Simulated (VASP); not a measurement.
A run of VASP 6.6.1:

Contents of POSCAR:

```
MgO2
1.0
    4.8286124700      0.0000000000      0.0000000000
    0.0000000000      4.8286124700      0.0000000000
    0.0000000000      0.0000000000      4.8286124700
Mg O
4 8
Direct
    0.0000000000      0.0000000000      0.0000000000
    0.5000000000      0.0000000000      0.5000000000
    0.5000000000      0.5000000000      0.0000000000
    0.0000000000      0.5000000000      0.5000000000
    0.5894244400      0.9105755600      0.0894244400
    0.9105755600      0.0894244400      0.5894244400
    0.0894244400      0.5894244400      0.9105755600
    0.4105755600      0.4105755600      0.4105755600
    0.5894244400      0.5894244400      0.5894244400
    0.9105755600      0.4105755600      0.0894244400
    0.0894244400      0.9105755600      0.4105755600
    0.4105755600      0.0894244400      0.9105755600
```

The input INCAR.step1:

```
PREC = Accurate
ENCUT = 500
EDIFF = 1E-6
ISMEAR = -1
SIGMA = 0.05
LREAL = False
LASPH = True
NELM = 100
ALGO = Normal
ISIF = 2
LWAVE = False
LCHARG = True
GGA = PE
```

KPOINTS.step1

```
regular mesh
0
Gamma
  6 6 6
```

Contents of INCAR.step2:

```
PREC = Accurate
ENCUT = 500
EDIFF = 1E-6
ISMEAR = 0
SIGMA = 0.05
LREAL = False
LASPH = True
NELM = 100
ALGO = Normal
ISIF = 2
LWAVE = False
LCHARG = False
GGA = PE
ICHARG = 11
```

KPOINTS.step2

```
path GXMGRX,MR
15
line-mode
reciprocal
 0.0000000000  0.0000000000  0.0000000000  G
 0.0000000000  0.5000000000  0.0000000000  X

 0.0000000000  0.5000000000  0.0000000000  X
 0.5000000000  0.5000000000  0.0000000000  M

 0.5000000000  0.5000000000  0.0000000000  M
 0.0000000000  0.0000000000  0.0000000000  G

 0.0000000000  0.0000000000  0.0000000000  G
 0.5000000000  0.5000000000  0.5000000000  R

 0.5000000000  0.5000000000  0.5000000000  R
 0.0000000000  0.5000000000  0.0000000000  X

 0.5000000000  0.5000000000  0.0000000000  M
 0.5000000000  0.5000000000  0.5000000000  R
```

Potentials or basis: VASP PAW PBE potentials, release 64 (Mg, O).

Command:

```bash
$ cat potpaw_PBE.64/Mg/POTCAR potpaw_PBE.64/O/POTCAR > POTCAR
$ cp INCAR.step1 INCAR
$ cp KPOINTS.step1 KPOINTS
$ mpirun -np 1 vasp_std > vasp.out
$ cp INCAR.step2 INCAR
$ cp KPOINTS.step2 KPOINTS
$ mpirun -np 1 vasp_std > vasp.out
```

Hardware: 1 thread of Intel(R) Xeon(R) Platinum 8259CL CPU @ 2.50GHz (Skylake/Cascade Lake), with other jobs on the host.

Q: Estimate the wall time of this run.

A: Run time: 4.3 min on 1 thread of Intel(R) Xeon(R) Platinum 8259CL CPU @ 2.50GHz (Skylake/Cascade Lake) (shared host), peak memory 0.36 GiB. Counts: scf iterations 8, k points 90.
